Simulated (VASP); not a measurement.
# MoSe2 (P6_3/mmc) in VASP: settings compared

One crystal, MoSe2, is run at these levels: PBE, PBEsol+D4; tasks: relaxation of cell and atoms, single point.

All numbers are computed with VASP 6.6.1; they aren't measurements. Logs are shortened: lines on timing, memory, paths and dates and some standing lists are left out, and cuts for length are marked.

## (1) The crystal as given

Symmetry: P6_3/mmc, No. 194, hexagonal system. The conventional cell has a = 3.288 Å, b = 3.288 Å, c = 12.900 Å, α = 90.00°, β = 90.00°, γ = 120.00°. Mo (site symmetry -6m2) is surrounded by 6 Se at 2.49 Å. Se (site symmetry 3m) is surrounded by 3 Mo at 2.49 Å.

## (2) Relaxation of cell and atoms, PBE

INCAR

```
PREC = Accurate ; ENCUT = 580
EDIFF = 1E-6 ; ISMEAR = -1
SIGMA = 0.05 ; LREAL = F
LASPH = T ; NELM = 80
ALGO = Normal ; ISIF = 3
LWAVE = F ; LCHARG = F
GGA = PE ; IBRION = 2
NSW = 60 ; EDIFFG = -0.005
```

KPOINTS

```
Automatic mesh
0
Gamma
  9 9 2
```

POSCAR

```
MoSe2
1.0
    3.2880000000      0.0000000000      0.0000000000
   -1.6440000000      2.8474915276      0.0000000000
    0.0000000000      0.0000000000     12.9000000000
Mo Se
2 4
Direct
    0.6666666667      0.3333333333      0.7500000000
    0.3333333333      0.6666666667      0.2500000000
    0.6666666667      0.3333333333      0.3750000000
    0.3333333333      0.6666666667      0.8750000000
    0.6666666667      0.3333333333      0.1250000000
    0.3333333333      0.6666666667      0.6250000000
```

Potentials or basis: VASP PAW PBE potentials, release 54 (Mo, Se).

The run is started by

```sh
cat potpaw_PBE.54/Mo/POTCAR potpaw_PBE.54/Se/POTCAR > POTCAR
mpirun -np 1 vasp_std > vasp.out
```

OUTCAR:

```text
PREC = Accurate
   ENCUT = 580
   EDIFF = 1E-6
   ISMEAR = -1
   LREAL = F
   LASPH = T
   NELM = 80
   ISIF = 3
   GGA = PE
   IBRION = 2
   NSW = 60
   EDIFFG = -0.005

 ion  position               nearest neighbor table
   1  0.667  0.333  0.750-   4 2.49   6 2.49   4 2.49   6 2.49   4 2.49   6 2.49
   2  0.333  0.667  0.250-   3 2.49   5 2.49   3 2.49   5 2.49   3 2.49   5 2.49
   3  0.667  0.333  0.375-   2 2.49   2 2.49   2 2.49
   4  0.333  0.667  0.875-   1 2.49   1 2.49   1 2.49
   5  0.667  0.333  0.125-   2 2.49   2 2.49   2 2.49
   6  0.333  0.667  0.625-   1 2.49   1 2.49   1 2.49

  LATTYP: Found a hexagonal cell.
 ALAT       =     3.2880000000
 C/A-ratio  =     3.9233576642

  Lattice vectors:

 A1 = (   3.2880000000,   0.0000000000,   0.0000000000)
 A2 = (  -1.6440000000,   2.8474915276,   0.0000000000)
 A3 = (   0.0000000000,   0.0000000000,  12.9000000000)

Analysis of symmetry for initial positions (statically):
=====================================================================
 Subroutine PRICEL returns:
 Original cell was already a primitive cell.

 Routine SETGRP: Setting up the symmetry group for a
 hexagonal supercell.

 Subroutine GETGRP returns: Found 24 space group operations
 (whereof 12 operations were pure point group operations)
 out of a pool of 24 trial point group operations.

The static configuration has the point symmetry D_3d.
 The point group associated with its full space group is D_6h.

Analysis of symmetry for dynamics (positions and initial velocities):
=====================================================================
 Subroutine PRICEL returns:
 Original cell was already a primitive cell.

 Routine SETGRP: Setting up the symmetry group for a
 hexagonal supercell.

 Subroutine GETGRP returns: Found 24 space group operations
 (whereof 12 operations were pure point group operations)
 out of a pool of 24 trial point group operations.

The dynamic configuration has the point symmetry D_3d.
 The point group associated with its full space group is D_6h.

 Subroutine INISYM returns: Found 24 space group operations
 (whereof 12 operations are pure point group operations),
 and found     1 'primitive' translations

----------------------------------------------------------------------------------------

                                     Primitive cell

  volume of cell :     120.7769

  direct lattice vectors                    reciprocal lattice vectors
     3.288000000  0.000000000  0.000000000     0.304136253  0.175593148  0.000000000
    -1.644000000  2.847491528  0.000000000     0.000000000  0.351186295  0.000000000
     0.000000000  0.000000000 12.900000000     0.000000000  0.000000000  0.077519380

  length of vectors
     3.288000000  3.288000000 12.900000000     0.351186295  0.351186295  0.077519380

  position of ions in fractional coordinates (direct lattice)
     0.666666667  0.333333333  0.750000000
     0.333333333  0.666666667  0.250000000
     0.666666667  0.333333333  0.375000000
     0.333333333  0.666666667  0.875000000
     0.666666667  0.333333333  0.125000000
     0.333333333  0.666666667  0.625000000

  ion indices of the primitive-cell ions
   primitive index   ion index
                 1           1
                 2           2
                 3           3
                 4           4
                 5           5
                 6           6

----------------------------------------------------------------------------------------

 KPOINTS: Automatic mesh

Automatic generation of k-mesh.
 Grid dimensions read from file:
 generate k-points for:    9    9    2

 Generating k-lattice:

  Cartesian coordinates                     Fractional coordinates (reciprocal lattice)
     0.033792917  0.019510350  0.000000000     0.111111111  0.000000000  0.000000000
     0.000000000  0.039020699  0.000000000     0.000000000  0.111111111  0.000000000
     0.000000000  0.000000000  0.038759690     0.000000000  0.000000000  0.500000000

  Length of vectors
     0.039020699  0.039020699  0.038759690

  Shift w.r.t. Gamma in fractional coordinates (k-lattice)
     0.000000000  0.000000000  0.000000000

 Subroutine IBZKPT returns following result:
 ===========================================

 Found     24 irreducible k-points:

 Following reciprocal coordinates:
            Coordinates               Weight
  0.000000  0.000000  0.000000      1.000000
  0.111111  0.000000  0.000000      6.000000
  0.222222 -0.000000  0.000000      6.000000
  0.333333  0.000000  0.000000      6.000000
  0.444444 -0.000000  0.000000      6.000000
  0.111111  0.111111  0.000000      6.000000
[... 16 lines left out ...]
  0.333333  0.222222  0.500000     12.000000
  0.333333  0.333333  0.500000      2.000000
   k-points           NKPTS =     24   k-points in BZ     NKDIM =     24   number of bands    NBANDS=     22
   number of dos      NEDOS =    301   number of ions     NIONS =      6
   total plane-waves  NPLWV =  84672
   dimension x,y,z NGX =    28 NGY =   28 NGZ =  108
   dimension x,y,z NGXF=    56 NGYF=   56 NGZF=  216
   ions per type =               2   4
   NGX,Y,Z   is equivalent  to a cutoff of  14.16, 14.16, 13.92 a.u.
   NGXF,Y,Z  is equivalent  to a cutoff of  28.31, 28.31, 27.84 a.u.
 SYSTEM =  unknown system
   PREC   = accura    normal or accurate (medium, high low for compatibility)
   ISTART =      0    job   : 0-new  1-cont  2-samecut
   ICHARG =      2    charge: 1-file 2-atom 10-const
   ISPIN  =      1    spin polarized calculation?
   LNONCOLLINEAR =      F non collinear calculations
   LSORBIT =      F    spin-orbit coupling
   LASPH  =      T    aspherical Exc in radial PAW
   ENCUT  =  580.0 eV  42.63 Ry    6.53 a.u.   6.46  6.46 25.33*2*pi/ulx,y,z
   NELM   =     80;   NELMIN=  2; NELMDL= -5     # of ELM steps
   EDIFF  = 0.1E-05   stopping-criterion for ELM
   LREAL  =      F    real-space projection
   EDIFFG = -.5E-02   stopping-criterion for IOM
   NSW    =     60    number of steps for IOM
   IBRION =      2    ionic relax: 0-MD 1-quasi-New 2-CG
   NFREE  =      1    steps in history (QN), initial steepest desc. (CG)
   ISIF   =      3    stress and relaxation
   ISYM   =      2    0-nonsym 1-usesym 2-fastsym
   POTIM  = 0.5000    time-step for ionic-motion
   TEBEG  =    0.0;   TEEND  =   0.0 temperature during run
   PSTRESS=    0.0 pullay stress
   NELECT =      36.0000    total number of electrons
   NUPDOWN=      -1.0000    fix difference up-down
   EMIN   =  10.00;   EMAX   =-10.00  energy-range for DOS
   EFERMI =   0.00;   METHOD = LEGACY
   ISMEAR =    -1;   SIGMA  =   0.05  broadening in eV -4-tet -1-fermi 0-gaus
   EFERMI_NEDOS =   21; number of points for ismear=-14 and -15
   IALGO  =     38    algorithm
   IMIX   =      4    mixing-type and parameters
     AMIX     =   0.40;   BMIX     =  1.00
     AMIX_MAG =   1.60;   BMIX_MAG =  1.00
  volume/ion in A,a.u.               =      20.13       135.84
  Fermi-wavevector in a.u.,A,eV,Ry     =   1.093573  2.066553 16.271226  1.195901
  Thomas-Fermi vector in A             =   2.229861
   LORBIT       =      0    0 simple, 1 ext, 2 COOP (PROOUT), +10 PAW based schemes
   GGA     = PE    functional components
   LHFCALC =     F    Hartree Fock is set to
   AEXX    =    0.0000 exact exchange contribution
   IVDW    =     0    specifies the selected vdW correction
   LEPSILON=     F    determine dielectric tensor
   LRPA    =     F    only Hartree local field effects (RPA)
 conjugate gradient relaxation of ions
 non-spin polarized calculation
  energy-cutoff  :      580.00
  volume of cell :      120.78
 maximum number of plane-waves:      3867
 NGX is ok and might be reduce to    28
   NGX = 13   NGY = 13   NGZ = 51

--------------------------------------- Ionic step        1  -------------------------------------------

 number of electron      35.9999999 magnetization

 Free energy of the ion-electron system (eV)
  ---------------------------------------------------
  ext. energy  EPLUGINS =         0.00000000
  ---------------------------------------------------
  free energy    TOTEN  =       -39.71761902 eV

  energy without entropy =      -39.71761304  energy(sigma->0) =      -39.71761603

------------------------ aborting loop because EDIFF is reached ----------------------------------------

  FORCE on cell =-STRESS in cart. coord.  units (eV):
  Direction    XX          YY          ZZ          XY          YZ          ZX
  --------------------------------------------------------------------------------------
  -------------------------------------------------------------------------------------
  Total        4.7266643      4.7266643      8.8957301      0.0000000     -0.0000000      0.0000000
  in kB       62.7019985     62.7019985    118.0071218      0.0000000     -0.0000000      0.0000000
  external PRESSURE =      81.1370396 kB  Pullay stress =       0.0000000 kB
[... 101 lines left out ...]
  FREE ENERGIE OF THE ION-ELECTRON SYSTEM (eV)
  ---------------------------------------------------
  free  energy   TOTEN  =       -39.9078918983 eV

  energy  without entropy=      -39.9078892040  energy(sigma->0) =      -39.90789055

 E-fermi :   4.6850     XC(G=0): -10.2409

 val. band max:        4.1779243520   @ k =   0.0000   0.0000   0.0000
 cond. band min:       5.3076490331   @ k =   0.2222   0.1111   0.0000
 fundamental gap:      1.1297246811
 Fermi energy:         4.6849731069

 k-point     1 :       0.0000    0.0000    0.0000
  band No.  band energies     occupation
      1     -10.2755      2.00000
      2     -10.1067      2.00000
      3      -9.4060      2.00000
      4      -9.1552      2.00000
      5      -1.7937      2.00000
      6      -0.9980      2.00000
[... 589 lines left out ...]
     21       6.4551      0.00000
     22       6.4551      0.00000

 E-fermi :   4.5051     XC(G=0): -10.1139

 val. band max:        3.9717174970   @ k =   0.0000   0.0000   0.0000
 cond. band min:       5.1520952157   @ k =   0.2222   0.1111   0.0000
 fundamental gap:      1.1803777187
 Fermi energy:         4.5051205893

 k-point     1 :       0.0000    0.0000    0.0000
  band No.  band energies     occupation
      1     -10.4118      2.00000
      2     -10.2747      2.00000
      3      -9.5320      2.00000
      4      -9.3264      2.00000
      5      -1.8984      2.00000
      6      -1.2024      2.00000
[... 589 lines left out ...]
     21       6.2925      0.00000
     22       6.2925      0.00000

[... ionic steps 4 to 45 ...]

--------------------------------------- Ionic step       46  -------------------------------------------

 number of electron      36.0000000 magnetization

------------------------ aborting loop because EDIFF is reached ----------------------------------------
[... 75 lines left out ...]
--------------------------------------- Ionic step       48  -------------------------------------------

 number of electron      36.0000000 magnetization

 Free energy of the ion-electron system (eV)
  ---------------------------------------------------
  ext. energy  EPLUGINS =         0.00000000
  ---------------------------------------------------
  free energy    TOTEN  =       -39.96000612 eV

  energy without entropy =      -39.96000598  energy(sigma->0) =      -39.96000605

 E-fermi :   3.8286     XC(G=0):  -9.5566

 val. band max:        3.1400117180   @ k =   0.3333   0.3333   0.0000
 cond. band min:       4.5611318701   @ k =   0.3333   0.3333   0.0000
 fundamental gap:      1.4211201521
 Fermi energy:         3.8286034123

 k-point     1 :       0.0000    0.0000    0.0000
  band No.  band energies     occupation
      1     -11.0607      2.00000
      2     -11.0187      2.00000
      3     -10.1357      2.00000
      4     -10.0699      2.00000
      5      -2.3950      2.00000
      6      -2.0805      2.00000
[... 622 lines left out ...]
  FREE ENERGIE OF THE ION-ELECTRON SYSTEM (eV)
  ---------------------------------------------------
  free  energy   TOTEN  =       -39.9600061204 eV

  energy  without entropy=      -39.9600059839  energy(sigma->0) =      -39.96000605

 reached required accuracy - stopping structural energy minimisation
```

Run time: 17 min. Hardware: 1 thread of Intel Xeon 6975P-C (Granite Rapids), shared host; peak memory 0.34 GiB.

Results:

| Property | Result |
| --- | --- |
| Free energy | -39.9600 eV |
| Relaxed volume | 23.61 Å³/atom |
| Relaxed cell | a = 3.318 Å, b = 3.318 Å, c = 14.857 Å, α = 90.00°, β = 90.00°, γ = 120.00° |
| Space group after relaxing (to 0.05 Å) | P6_3/mmc (No. 194) |
| Energy gained by relaxing | 40.4 meV/atom |
| Ionic steps | 48 |
| Pressure after relaxing | 0.0 GPa |
| Largest force after relaxing | 0.005 eV/Å |
| Band gap on the k mesh | 1.42 eV, direct |

Forces on the atoms (eV/Å):
```
Mo   0.000  0.000  0.000
Mo   0.000  0.000  0.000
Se   0.000  0.000 -0.005
Se   0.000  0.000 -0.005
Se   0.000  0.000  0.005
Se   0.000  0.000  0.005
```

Step by step:
| step | energy change (eV) | largest force (eV/Å) | pressure (GPa) | volume (Å³) |
| --- | --- | --- | --- | --- |
| 1 | 0.0000 | 1.1214 | 8.11 | 120.78 |
| 3 | -0.1903 | 0.1589 | -0.32 | 126.69 |
| 5 | -0.1907 | 0.0903 | 0.12 | 126.31 |
| 7 | -0.2016 | 0.1556 | 0.52 | 126.84 |
| 9 | -0.2126 | 0.1572 | 0.12 | 128.53 |
| 11 | -0.2295 | 0.1414 | -1.21 | 136.29 |
| 13 | -0.2357 | 0.0087 | -0.40 | 137.08 |
| 15 | -0.2363 | 0.0792 | -0.04 | 137.41 |
| 17 | -0.2396 | 0.0376 | 0.06 | 137.60 |
| 19 | -0.2406 | 0.0002 | 0.16 | 137.76 |
| 21 | -0.2407 | 0.0295 | -0.02 | 138.02 |
| 23 | -0.2407 | 0.0243 | 0.00 | 137.98 |
| 25 | -0.2408 | 0.0076 | -0.02 | 138.23 |
| 27 | -0.2409 | 0.0108 | 0.10 | 138.31 |
| 29 | -0.2410 | 0.0211 | 0.17 | 138.35 |
| 31 | -0.2410 | 0.0205 | 0.17 | 138.39 |
| 33 | -0.2411 | 0.0182 | 0.18 | 138.56 |
| 35 | -0.2415 | 0.0102 | 0.19 | 139.25 |
| 37 | -0.2420 | 0.0297 | -0.01 | 140.82 |
| 39 | -0.2423 | 0.0235 | -0.11 | 141.56 |
| 41 | -0.2422 | 0.0050 | -0.11 | 142.27 |
| 43 | -0.2423 | 0.0131 | -0.11 | 141.82 |
| 45 | -0.2424 | 0.0040 | 0.01 | 141.70 |
| 47 | -0.2424 | 0.0004 | 0.00 | 141.70 |
| 48 | -0.2424 | 0.0047 | 0.00 | 141.68 |

Final structure:
```xyz
6
Lattice="3.3184 0.0000 0.0000 -1.6592 2.8738 0.0000 0.0000 0.0000 14.8573" Properties=species:S:1:pos:R:3 pbc="T T T"
Mo    1.6592    0.9579   11.1430
Mo    0.0000    1.9159    3.7143
Se    1.6592    0.9579    5.3832
Se    0.0000    1.9159   12.8119
Se    1.6592    0.9579    2.0454
Se    0.0000    1.9159    9.4741
```

Caveat: the volume moved by over 15 % at a fixed basis, so the end points are rough; an odd mesh through Γ misses points on the zone boundary, where band edges often lie; this functional lacks dispersion, which binds the layers, so the pressure and a relaxed spacing across them are unreliable, and here the layers came unbound; the volume moved by +17 % from the deposited cell, more than functionals usually miss. A hybrid or GW would open this gap; PBE tends to underestimate it.

## (3) Single point, PBE

INCAR

```
PREC = Accurate
ENCUT = 520
EDIFF = 1E-6
ISMEAR = 0
SIGMA = 0.014
LREAL = F
LASPH = T
NELM = 60
ALGO = Fast
ISIF = 2
LWAVE = F
LCHARG = F
GGA = PE
NBANDS = 35
```

KPOINTS is that of step 2.

POSCAR is that of step 2.

Potentials or basis: VASP PAW PBE potentials, release 64 (Mo_sv, Se).

The run is started by

```sh
cat potpaw_PBE.64/Mo_sv/POTCAR potpaw_PBE.64/Se/POTCAR > POTCAR
mpirun -np 1 vasp_std > vasp.out
```

It took 53 s on 1 thread of AMD EPYC 9R45 (Zen 5), shared host; peak memory 0.24 GiB.

Results (log left out):

| Property | Result |
| --- | --- |
| Free energy | -39.7222 eV |
| Pressure | 8.3 GPa |
| Largest force | 1.145 eV/Å |
| Band gap on the k mesh | 0.88 eV, indirect (least direct gap 1.38 eV) |

Forces on the atoms (eV/Å):
```
Mo   0.000  0.000  0.000
Mo   0.000  0.000  0.000
Se   0.000  0.000  1.145
Se   0.000  0.000  1.145
Se   0.000  0.000 -1.145
Se   0.000  0.000 -1.145
```

Stress tensor (GPa, compression positive):
```
 6.49  0.00  0.00
 0.00  6.49  0.00
 0.00  0.00 12.01
```

Levels at points of the mesh, in eV from the valence-band top:
| k point | band 23 | band 24 | band 25 | band 26 | band 27 | band 28 | band 29 | band 30 |
| --- | --- | --- | --- | --- | --- | --- | --- | --- |
| (0.00, 0.00, 0.00) | -1.84 | -1.09 | -0.88 | 0.00 | 2.41 | 2.41 | 2.46 | 2.46 |
| (0.00, 0.00, 0.50) | -1.86 | -1.86 | -0.20 | -0.20 | 2.42 | 2.42 | 2.42 | 2.42 |

Caveat: an odd mesh through Γ misses points on the zone boundary, where band edges often lie; the cell's inner coordinates are idealised or old, which leaves forces on the atoms; this functional lacks dispersion, which binds the layers, so the pressure and a relaxed spacing across them are unreliable.

(Part 1 of 2 ends here.)
